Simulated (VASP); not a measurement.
A run of VASP 6.6.1 is set up as follows.

INCAR

```
  PREC = Accurate
  ENCUT = 600
  EDIFF = 1E-6
  ISMEAR = -1
  SIGMA = 0.05
  LREAL = F
  LASPH = T
  NELM = 100
  ALGO = Normal
  ISIF = 3
  LWAVE = F
  LCHARG = F
  GGA = B5
  ALDAX = 1.0
  AGGAX = 1.0
  AGGAC = 1.0
  ALDAC = 0.0
  IVDW = 12
  VDW_S6 = 1.0
  VDW_S8 = 2.6996
  VDW_A1 = 0.4298
  VDW_A2 = 4.2359
  IBRION = 2
  NSW = 60
  EDIFFG = -0.01
```

The input KPOINTS:

```
Automatic mesh
0
Gamma
  3 3 5
```

POSCAR

```
CaCl2
1.0
    6.4052384500      0.0000000000      0.0000000000
    0.0000000000      6.4052384500      0.0000000000
    0.0000000000      0.0000000000      4.1843254500
Ca Cl
2 4
Direct
    0.0000000000      0.0000000000      0.0000000000
    0.5000000000      0.5000000000      0.5000000000
    0.1967961300      0.8032038700      0.5000000000
    0.3032038700      0.3032038700      0.0000000000
    0.8032038700      0.1967961300      0.5000000000
    0.6967961300      0.6967961300      0.0000000000
```

Potentials or basis: VASP PAW PBE potentials, release 64 (Ca_sv, Cl).

Run with:

```sh
$ cat potpaw_PBE.64/Ca_sv/POTCAR potpaw_PBE.64/Cl/POTCAR > POTCAR
$ mpirun -np 1 vasp_std > vasp.out
```

Problem. Estimate the space group after relaxing (to 0.05 Å).

Solution. P4_2/mnm (No. 136).

Problem. What does it give for the dispersion energy per atom?

Solution. -0.460 eV.

Forces on the atoms (eV/Å):
```
Ca   0.000  0.000  0.000
Ca   0.000  0.000  0.000
Cl  -0.006  0.006  0.000
Cl   0.006  0.006  0.000
Cl   0.006 -0.006  0.000
Cl  -0.006 -0.006  0.000
```

Caveat: the PAW data sets were made with another functional, which shifts forces and pressure a little.

Time and hardware: the BLYP+D3(BJ) cell relaxation behind this (6 atoms in its input) took 3.9 min (wall time) on one MPI rank of Intel Xeon Platinum 8488C (Sapphire Rapids). The host was shared with other jobs, which can slow a run.
